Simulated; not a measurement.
Ga$_{9}$N$_{7}$: course of a relaxation

Method: DFT PBE, scalar-relativistic, plane waves, PAW. Run with 420 eV cutoff, 3×3×3 k-mesh, Gaussian smearing of 0.01 eV, no spin polarisation.

What was changed: Ga on a N site (Wyckoff letter b), charge -2, atoms relaxed at the host's cell.

In a supercell of 16 atoms the defect feels its periodic images, and the cell reads as a metal on the mesh, so a level in the gap can't be told from a carrier in the bands.

Spin polarisation was left out.

Command:

```bash
dft run input.yaml --threads 4 --pin off --max-ram 8192MiB --backend cpu --events-out ev --progress --plain --runs-dir out
```

Input:

```yaml
crystal:
  lattice:
    - [0.0, 0.0, -5.2431684262]
    - [6.4367416346, 1.0e-10, 0.0]
    - [-3.2183708173, -5.5743817732, 0.0]
  atoms:
    - { symbol: Ga, position: [0.595262812, 0.1666666667, 0.3333333333] }
    - { symbol: Ga, position: [0.4868278878, 0.666757858, 0.333515716] }
    - { symbol: Ga, position: [0.4868278878, 0.166484284, 0.833242142] }
    - { symbol: Ga, position: [0.4868278878, 0.666757858, 0.833242142] }
    - { symbol: Ga, position: [-0.0154418815, 0.8041826281, 0.152091314] }
    - { symbol: Ga, position: [-0.0154418815, 0.347908686, 0.152091314] }
    - { symbol: Ga, position: [-0.0114278534, 0.8333333333, 0.6666666667] }
    - { symbol: Ga, position: [-0.0154418815, 0.347908686, 0.6958173719] }
    - { symbol: Ga, position: [0.165144586, 0.1666666667, 0.3333333333] }
    - { symbol: "N", position: [0.1187084159, 0.6697910733, 0.3395821466] }
    - { symbol: "N", position: [0.1187084159, 0.1604178534, 0.8302089267] }
    - { symbol: "N", position: [0.1187084159, 0.6697910733, 0.8302089267] }
    - { symbol: "N", position: [0.6221947532, 0.8087602048, 0.1543801024] }
    - { symbol: "N", position: [0.6221947532, 0.3456198976, 0.1543801024] }
    - { symbol: "N", position: [0.6141529292, 0.8333333333, 0.6666666667] }
    - { symbol: "N", position: [0.6221947532, 0.3456198976, 0.6912397952] }
  host:
    lattice:
      - [3.2183708173, 0.0, 0.0]
      - [-1.6091854087, 2.7871908866, 0.0]
      - [0.0, 0.0, 5.2431684262]
    atoms:
      - { symbol: Ga, position: [0.6666666667, 0.3333333333, 0.4991348648] }
      - { symbol: Ga, position: [0.3333333333, 0.6666666667, 0.9991348648] }
      - { symbol: "N", position: [0.6666666667, 0.3333333333, 0.8758651352] }
      - { symbol: "N", position: [0.3333333333, 0.6666666667, 0.3758651352] }
total_charge: -2
basis:
  ecutwfc: 420
  xc_grid: 2
kpoints:
  mp_grid: { grid: [3, 3, 3], shift: [0.0, 0.0, 0.0] }
hamiltonian:
  xc: pbe
scf:
  occupations: { method: gaussian, width: 0.01 }
output:
  forces: true
  stress: false
  eigenvalues: true
  charged_corrections:
    defect_position: [0.12413486, 0.16666667, 0.33333333]
    epsilon: [[10.4928, 0.0, 0.0], [0.0, 10.4928, 0.0], [0.0, 0.0, 11.6882]]
relax:
  adjacent_minimum: "off"
  f_tol: 0.025
  max_steps: 45
```

F is the free energy.

Steps:

```tsv
step	F − F(1) (eV)	largest force component (eV/Å)
1	0.0000	1.010
2	-0.1033	0.226
3	-0.1094	0.033
4	-0.1096	0.013
```

Relaxed structure:

```yaml
crystal:
  lattice:
    - [0.00000, 0.00000, -5.24317]
    - [6.43674, 0.00000, 0.00000]
    - [-3.21837, -5.57438, 0.00000]
  atoms:
    - { symbol: Ga, position: [0.59454, 0.16667, 0.33333] }
    - { symbol: Ga, position: [0.48333, 0.66597, 0.33193] }
    - { symbol: Ga, position: [0.48333, 0.16807, 0.83403] }
    - { symbol: Ga, position: [0.48333, 0.66597, 0.83403] }
    - { symbol: Ga, position: [0.98901, 0.81161, 0.15580] }
    - { symbol: Ga, position: [0.98901, 0.34420, 0.15580] }
    - { symbol: Ga, position: [0.99114, 0.83333, 0.66667] }
    - { symbol: Ga, position: [0.98901, 0.34420, 0.68839] }
    - { symbol: Ga, position: [0.16435, 0.16667, 0.33333] }
    - { symbol: N, position: [0.11694, 0.66945, 0.33889] }
    - { symbol: N, position: [0.11694, 0.16111, 0.83055] }
    - { symbol: N, position: [0.11694, 0.66945, 0.83055] }
    - { symbol: N, position: [0.62281, 0.80684, 0.15342] }
    - { symbol: N, position: [0.62281, 0.34658, 0.15342] }
    - { symbol: N, position: [0.61368, 0.83333, 0.66667] }
    - { symbol: N, position: [0.62281, 0.34658, 0.69316] }
```

The structure is trigonal, space group P3m1 (No. 156). The conventional cell has a = 6.437 Å, b = 6.437 Å, c = 5.243 Å, α = 90.00°, β = 90.00°, γ = 120.00°. Ga (site symmetry 3m) is surrounded by 3 N at 2.01 Å and 1 Ga at 2.26 Å. Around Ga (site symmetry m) lie 4 N at 1.92 to 1.99 Å. Ga (site symmetry m) is surrounded by 3 N at 1.92 to 1.94 Å and 1 Ga at 2.18 Å. Around Ga (site symmetry 3m) lie 4 N at 1.94 to 1.98 Å. Ga (site symmetry 3m) has 4 Ga at 2.18 to 2.26 Å as nearest neighbours. Around N (site symmetry m) lie 4 Ga at 1.92 to 1.94 Å. N (site symmetry m) has 4 Ga at 1.92 to 2.01 Å as nearest neighbours. N (site symmetry 3m) is surrounded by 4 Ga at 1.98 to 1.99 Å.

The run converged. It took 29 s on 4 threads of Arm Neoverse N1, on a shared host, peak memory 0.68 GiB.

The relaxation kept the symmetry at the defect while a level is partly filled, so a distortion that splits the level (Jahn–Teller) was held off and may lie lower. The cell is also small for a charged defect.